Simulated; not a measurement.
The cell comes from COD entry 7038081, which wasn't checked; take it as a given geometry. The listed cell was then made from it by scaling, straining or moving an atom.

An input for SnS$_{2}$: DFT, PBEsol, all-electron LAPW, scalar-relativistic.

Command: `dft run input.yaml --threads 1 --pin off --max-ram 6144MiB --backend cpu --events-out ev --progress --plain --runs-dir out` The run took 120 s on 1 thread of Arm Neoverse V2, with other jobs on the host, peak memory 1.3 GiB.

```yaml
crystal:
  lattice:
    - [3.5983003419, -0.0359830034, -0.0359830034]
    - [-1.830312366, 3.1342110082, -0.0131706934]
    - [-0.05494, -0.05494, 5.494]
  atoms:
    - { symbol: Sn, position: [0.0, 0.0, 0.0] }
    - { symbol: S, position: [0.6666666667, 0.3333333333, 0.2639] }
    - { symbol: S, position: [0.3333333333, 0.6666666667, 0.7361] }
kpoints:
  mp_grid: { grid: [10, 10, 6] }
  band_path:
    path:
      - [0.0, 0.0, 0.0]
      - [0.0, 0.0, 0.5]
      - [-0.5, 0.5, 0.0]
      - [0.0, 0.0, 0.0]
      - [0.0, -0.5, 0.0]
      - [-0.5, 0.0, 0.5]
      - [0.0, 0.0, 0.0]
      - [-0.5, 0.0, 0.0]
      - [0.0, -0.5, 0.5]
    npoints: 5
scf:
  occupations: { method: fermi_dirac, width: 0.01 }
hamiltonian:
  xc: pbesol
  pseudopotentials: { kind: all_electron, lapw: { basis_error: 0.001 } }
output:
  forces: true
  stress: true
  eigenvalues: true
```

The results part of the log:

```
SCF 1 converged in 8 iterations: F = -189707.227837 eV  dr2 = 4.37e-8
NSCF: frozen V_eff on 41 k-points
SCF converged after 8 iterations
Free energy (F): -189707.227837 eV
Harris-Foulkes:  -189707.227837 eV  (|F-HF|=3.41e-8)
Internal energy: -189707.227837 eV  (E = F + TS)
E sigma→0 (E₀):  -189707.227837 eV
Fermi energy:    10.539655 eV
--- Per-component energies (eV) ---
  E_band       = -3178.383299
  E_kinetic    = 198478.735934
  E_xc         = -5785.277437
  E_electrostatic = -382400.686335  (all electrons and nuclei)
  E_smearing   = -0.000000  (= −TS)
  E_closure    = 0.000000  (closes the sum)
  E_atoms      = -189693.124775  (free atoms, spherical and without spin; not in F)
  Σ components = -189707.227837   (vs F -189707.227837, Δ=0.00e0)
  Basis errors (estimates in eV, not in F): energy 4.9e-4 per atom: plane waves 4.5e-4 (2.6e-4 summed), levels above the bands 8.6e-275, relativity 1.0e-8, radial functions 3.7e-5, core shells 3.9e-8; eigenvalues (radial functions only) 1.1e-6; not estimated: angular momenta, meshes, grids; target (lapw.basis_error) 1.0e-3; muffin-tin radii S 1.081 Å, Sn 1.405 Å
--- Forces (eV/Å), atoms counted from 1 ---
  atom   1  Sn     0.00000000     0.00000000     0.00000000
  atom   2  S      0.18014378     0.14720830     0.37177915
  atom   3  S     -0.18014378    -0.14720830    -0.37177915
  max |Σ_I F_I| component: 0.00e0 eV/Å
--- Stress (GPa, compression-positive) ---
        5.828296       1.383361       1.440742
        1.383361       5.301931       1.164982
        1.440742       1.164982       6.100496
  P = ⅓ Tr σ = 5.7436 GPa (57.436 kbar)
--- Band table (eV; the first three rows and the last of 304) ---
  k-point 0: bands = ["-194.4313", "-194.4313", "-139.5047", "-139.5047", "-139.4900", "-139.4900", "-139.4581", "-139.4581", "-118.9758", "-74.8307", "-74.8273", "-74.8098", "-11.2638", "-11.2581", "-11.2053", "-11.1736", "-11.1696", "-4.6202", "-2.1386", "3.5569", "8.8825", "9.0694", "9.1298", "9.2173", "10.0540", "11.7576", "13.1206", "14.9104", "15.4533", "18.8451"]
  k-point 1: bands = ["-194.4313", "-194.4313", "-139.5047", "-139.5047", "-139.4900", "-139.4900", "-139.4581", "-139.4581", "-118.9758", "-74.8307", "-74.8273", "-74.8098", "-11.2638", "-11.2581", "-11.2052", "-11.1737", "-11.1696", "-4.5528", "-2.3127", "3.8997", "8.8008", "9.0028", "9.2202", "9.3092", "9.3397", "12.2745", "13.1692", "14.7913", "15.3114", "18.7096"]
  k-point 2: bands = ["-194.4313", "-194.4313", "-139.5047", "-139.5047", "-139.4900", "-139.4900", "-139.4581", "-139.4581", "-118.9758", "-74.8307", "-74.8273", "-74.8098", "-11.2638", "-11.2581", "-11.2049", "-11.1737", "-11.1697", "-4.3897", "-2.6678", "4.7330", "8.0730", "8.7397", "8.9428", "9.3403", "9.4602", "12.9096", "13.2639", "14.5722", "15.0588", "18.2434"]
  k-point 303: bands = ["-194.4313", "-194.4313", "-139.5047", "-139.5047", "-139.4900", "-139.4900", "-139.4581", "-139.4581", "-118.9757", "-74.8313", "-74.8275", "-74.8100", "-11.3588", "-11.2253", "-11.2152", "-11.1383", "-11.1284", "-2.3085", "-1.9033", "2.3217", "4.3119", "7.2470", "8.0004", "8.7831", "8.8731", "11.3880", "14.2247", "15.0122", "16.0923", "17.0465"]
```
